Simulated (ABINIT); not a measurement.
# LaAg (Pm-3m) in ABINIT: further runs, part 3 of 3

ABINIT 10.8.3 (patched build). The steps go on from the part before.

## 4. Elastic constants, LDA (cell relaxed at zero pressure by an earlier run)

run.abi reads:

```
ndtset 2

pp_dirpath "./"
pseudos "La.LDA_PW-JTH.xml, Ag.LDA_PW-JTH.xml"

acell 7.01731124 7.01731124 7.01731124
rprim
     1.0000000000     0.0000000000     0.0000000000
     0.0000000000     1.0000000000     0.0000000000
     0.0000000000     0.0000000000     1.0000000000
ntypat 2
znucl 57 47
natom 2
typat 1 2
chkprim 0
chksymtnons 0
tolsym 1.0e-6
xred
            1/2            1/2            1/2
            0.0            0.0            0.0

ecut 20.0
pawecutdg 40.0
ecutsm 0.5

ngkpt 12 12 12
nshiftk 1
shiftk 0.0 0.0 0.0

ixc 7

nband 22
occopt 7
tsmear 0.00734986

nstep 80

prteig 0
prtebands 0
prtwf 0
prtden 0
prtpot 0

kptopt1 1
tolvrs1 1.0e-11
prtwf1 1
tolwfr1 1.0e-14
nbdbuf1 4
nline1 6

rfphon2 1
rfstrs2 3
rfatpol2 1 2
rfdir2 1 1 1
getwfk2 1
kptopt2 2
nqpt2 1
qpt2 0.0 0.0 0.0
tolvrs2 1.0e-8
```

mrgddb.in reads:

```
merged_DDB
LaAg
2
runo_DS1_DDB
runo_DS2_DDB
```

anaddb.abi reads:

```
ddb_filepath "merged_DDB"
output_file "anaddb.abo"
outdata_prefix "ana"
asr 1
chneut 0
dipdip 0
dieflag 0
enunit 0
elaflag 5
instrflag 1
eivec 1
nph1l 1
qph1l 0.0 0.0 0.0 1.0
```

Potentials or basis: JTH PAW LDA v2.0.

Run with:

```console
mpirun --bind-to none -np 4 abinit run.abi > log 2>&1
mrgddb < mrgddb.in > mrgddb.log 2>&1
anaddb anaddb.abi > anaddb.log 2>&1
```

run.abo:

```text
.Version 10.8.3 of ABINIT
 DATASET    1 : space group Pm -3 m (#221); Bravais cP (primitive cubic)
================================================================================
 Values of the parameters that define the memory need for DATASET  1.
     intxc =       0    ionmov =       0      iscf =      17    lmnmax =      32
     lnmax =       8     mgfft =      30  mpssoang =       4    mqgrid =    3001
     natom =       2  nloc_mem =       2    nspden =       1   nspinor =       1
    nsppol =       1      nsym =      48    n1xccc =       1    ntypat =       2
    occopt =       7   xclevel =       1
       mpw =        1498          nfft =       27000          nkpt =          84
Pmy_natom=         1
 PAW method is used; the additional fine FFT grid is defined by:
   mgfftf=        40    nfftf =     64000
================================================================================
================================================================================

 DATASET    2 : space group Pm -3 m (#221); Bravais cP (primitive cubic)
================================================================================
 Values of the parameters that define the memory need for DATASET  2 (RF).
     intxc =       0      iscf =       7    lmnmax =      32     lnmax =       8
     mgfft =      30  mpssoang =       4    mqgrid =    3001     natom =       2
  nloc_mem =       2    nspden =       1   nspinor =       1    nsppol =       1
      nsym =      48    n1xccc =       1    ntypat =       2    occopt =       7
   xclevel =       1
      nfft =       27000          nkpt =         868
Pmy_natom=         1
================================================================================
================================================================================

--------------------------------------------------------------------------------
------------- Echo of variables that govern the present computation ------------
--------------------------------------------------------------------------------
 -outvars: echo values of preprocessed input variables --------
            acell      7.0173112400E+00  7.0173112400E+00  7.0173112400E+00 Bohr
              amu      1.38905500E+02  1.07868200E+02
          chkprim           0
      chksymtnons           0
             ecut      2.00000000E+01 Hartree
           ecutsm      5.00000000E-01 Hartree
           getwfk1          0
           getwfk2          1
             iscf1         17
             iscf2          7
                       outvar_i_n : Printing only first  50 k-points.
              ixc           7
           jdtset        1    2
                       outvar_i_n : Printing only first  50 k-points.
           kptopt1          1
           kptopt2          2
         kptrlatt       12    0    0      0   12    0      0    0   12
          kptrlen      8.42077349E+01
            natom           2
            nband1         22
            nband2         22
           nbdbuf1          4
           nbdbuf2          2
           ndtset           2
            ngfft          30      30      30
          ngfftdg          40      40      40
             nkpt1         84
             nkpt2        868
            nline1          6
            nline2          4
             nqpt1          0
             nqpt2          1
            nstep          80
             nsym          48
           ntypat           2
                       prtocc : prtvol=0, do not print more k-points.
                       prtocc : prtvol=0, do not print more k-points.
           occopt           7
        optdriver1          0
        optdriver2          1
[... 264 lines left out ...]

 getcut: wavevector=  0.0000  0.0000  0.0000  ngfft=  30  30  30
         ecut(hartree)=     20.000   => boxcut(ratio)=   2.12359

 Fine grid specifications (used for densities):

 getcut: wavevector=  0.0000  0.0000  0.0000  ngfft=  40  40  40
         ecut(hartree)=     40.000   => boxcut(ratio)=   2.00214
--------------------------------------------------------------------------------

 symkchk : k-point set has full space-group symmetry.

 ==>  initialize data related to q vector <==

 The list of irreducible perturbations for this q vector is:
    1)    idir= 1    ipert=   1
    2)    idir= 1    ipert=   2
    3)    idir= 1    ipert=   5
    4)    idir= 2    ipert=   5
    5)    idir= 3    ipert=   5
    6)    idir= 1    ipert=   6
    7)    idir= 2    ipert=   6
    8)    idir= 3    ipert=   6
[... 15 lines left out ...]
 The perturbation idir=   3  ipert=   2 is
 symmetric of a previously calculated perturbation.
 So, its SCF calculation is not needed.

--------------------------------------------------------------------------------
 Perturbation wavevector (in red.coord.)   0.000000  0.000000  0.000000
 Perturbation : displacement of atom   1   along direction   1
 Found     8 symmetries that leave the perturbation invariant.
 symkpt : the number of k-points, thanks to the symmetries,
 is reduced to   196 .

--------------------------------------------------------------------------------
[... 35 lines left out ...]
 2DEtotal=    0.1172144693E+01 Ha. Also 2DEtotal=    0.318956819704E+02 eV
    (2DErelax=   -5.5697353659E+02 Ha. 2DEnonrelax=    5.5814568128E+02 Ha)
    (  non-var. 2DEtotal :    1.1721840866E+00 Ha)

--------------------------------------------------------------------------------
 Perturbation wavevector (in red.coord.)   0.000000  0.000000  0.000000
 Perturbation : displacement of atom   2   along direction   1
 Found     8 symmetries that leave the perturbation invariant.
 symkpt : the number of k-points, thanks to the symmetries,
 is reduced to   196 .

--------------------------------------------------------------------------------
[... 410 lines left out ...]
 12,13,14 Non-relaxation  contributions : frozen-wavefunctions and Ewald
  fr.hart=  -7.08597331E-01   fr.kin=   1.32820894E+01 fr.loc=  -1.71137499E+00
 15,16,17 Non-relaxation  contributions : frozen-wavefunctions and Ewald
  fr.nonl=   1.21606754E+00    fr.xc=   3.60201965E-01  Ewald=   1.28013244E+01
 18 Non-relaxation  contributions : pseudopotential core energy
  pspcore=   0.00000000E+00
 19 Contribution from 1st-order change of wavefunctions overlap
 eovl1 =   2.57880563E+00
 Resulting in :
 2DEtotal=    0.2819279279E+00 Ha. Also 2DEtotal=    0.767164974053E+01 eV
    (2DErelax=   -2.4957783090E+01 Ha. 2DEnonrelax=    2.5239711018E+01 Ha)
    (  non-var. 2DEtotal :    2.8192854256E-01 Ha)

================================================================================

 ---- first-order wavefunction calculations are completed ----

 ==> Compute Derivative Database <==

  Dynamical matrix, in cartesian coordinates,
   if specified in the inputs, asr has been imposed
     j1       j2             matrix element
  dir pert dir pert     real part    imaginary part

   1    1   1    1         0.0259278779         0.0000000000
   1    1   1    2        -0.0259278779         0.0000000000
[... 13 lines left out ...]
   3    2   3    1        -0.0259279166         0.0000000000
   3    2   3    2         0.0259279166         0.0000000000

  Rigid-atom elastic tensor , in cartesian coordinates,
     j1       j2             matrix element
  dir pert dir pert     real part    imaginary part

   1    5   1    5         0.0025448994         0.0000000000
   1    5   2    5         0.0020083493         0.0000000000
   1    5   3    5         0.0020083493         0.0000000000
[... 11 lines left out ...]
   2    6   2    6         0.0008158809         0.0000000000

   3    6   3    6         0.0008158810         0.0000000000

  Internal strain coupling parameters, in cartesian coordinates,
   zero average net force deriv. has been imposed
     j1       j2             matrix element
  dir pert dir pert     real part    imaginary part

  Phonon wavevector (reduced coordinates) :  0.00000  0.00000  0.00000
 Phonon energies in Hartree :
   0.000000E+00  0.000000E+00  0.000000E+00  4.840014E-04  4.840014E-04
   4.840014E-04
 Phonon frequencies in cm-1    :
   0.000000E+00  0.000000E+00  0.000000E+00  1.062260E+02  1.062260E+02
   1.062260E+02

== END DATASET(S) ==============================================================
================================================================================

 -outvars: echo values of variables after computation  --------
            acell      7.0173112400E+00  7.0173112400E+00  7.0173112400E+00 Bohr
           etotal1    -7.0545641562E+01
           etotal2     2.8192792793E-01
            fcart1    -0.0000000000E+00 -0.0000000000E+00 -0.0000000000E+00
                      -0.0000000000E+00 -0.0000000000E+00 -0.0000000000E+00
            fcart2     0.0000000000E+00  0.0000000000E+00  0.0000000000E+00
                       0.0000000000E+00  0.0000000000E+00  0.0000000000E+00
           strten1     5.3105851931E-06  5.3105851931E-06  5.3105851931E-06
                       0.0000000000E+00  0.0000000000E+00  0.0000000000E+00
           strten2     0.0000000000E+00  0.0000000000E+00  0.0000000000E+00
                       0.0000000000E+00  0.0000000000E+00  0.0000000000E+00
           xangst      1.8567005938E+00  1.8567005938E+00  1.8567005938E+00
                       0.0000000000E+00  0.0000000000E+00  0.0000000000E+00
             xred      5.0000000000E-01  5.0000000000E-01  5.0000000000E-01
                       0.0000000000E+00  0.0000000000E+00  0.0000000000E+00
 Calculation completed.
```

It took 5.6 min on 4 MPI ranks of AMD EPYC 9R45 (Zen 5), shared host; peak memory 2.9 GiB.

Results:

* Free energy: -1919.6447 eV
* Pressure: -0.2 GPa
* Band gap on the k mesh: none (metal or under the smearing width)
* Highest phonon frequency at Γ: 106 cm⁻¹

Phonon frequencies in cm⁻¹ (negative: imaginary):
```tsv
q point	frequencies
(0.000, 0.000, 0.000)	0 0 0 106 106 106
```

Caveat: the mesh is coarse for a metal's response.
